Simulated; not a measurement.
Runs of the program on Sb2Ru. It takes space group Pnnm (No. 58, orthorhombic). Conventional cell: a = 5.951 Å, b = 6.674 Å, c = 3.179 Å, α = 90.00°, β = 90.00°, γ = 90.00°. Sb (site symmetry m) is surrounded by 3 Ru at 2.63 to 2.65 Å and 1 Sb at 2.86 Å. Ru (site symmetry 2/m) is surrounded by 6 Sb at 2.63 to 2.65 Å.

```tsv
level	cutoff (eV)	gap on the mesh (eV)	pressure (GPa)	relaxed volume (Å³/atom)
LDA	420	0.12	0.0	20.62
r2SCAN	500	0.29	0.0	21.50
revPBE	420	0.17	0.0	22.15
PBE	420	0.16	0.0	(a)
PBEsol	420	0.13	0.0	(b)
RPBE	420	0.17	0.0	(c)
BLYP	420	0.20	0.0	23.34
```

Alike in all rows: task relaxation of cell and atoms; potentials or basis built-in PAW; no spin polarisation; cell relaxed; k mesh 5 × 4 × 8; smearing fermi-dirac 0.05 eV.

Q: Estimate the missing entries.

A: (a) 21.86; (b) 21.01; (c) 22.27.

Caveats: odd divisions of the mesh miss points on the zone boundary, where band edges often lie, so the gap on the mesh can be too wide; the plane-wave basis is chosen anew once the cell has moved, so the energies of steps on either side of that aren't comparable; spin-orbit coupling is left out, which moves the levels of the heavy elements; the PAW data sets come from PBE, with cores solved anew for the run's functional, which leaves a small shift of forces and pressure (some runs).

A k mesh can miss the band edges, and the runs leave out spin-orbit coupling on Ru, Sb.

Wall time of the runs with 6 atoms in the input: PBEsol cell relaxation, 68 s; RPBE cell relaxation, 82 s; BLYP cell relaxation, 86 s; LDA cell relaxation, 89 s; revPBE cell relaxation, 91 s; PBE cell relaxation, 92 s; r2SCAN cell relaxation, 2.8 min. They ran on 2 threads of Arm Neoverse V1. This isn't a like-for-like benchmark. The hosts were shared, so the times are rough. The program was a development build.
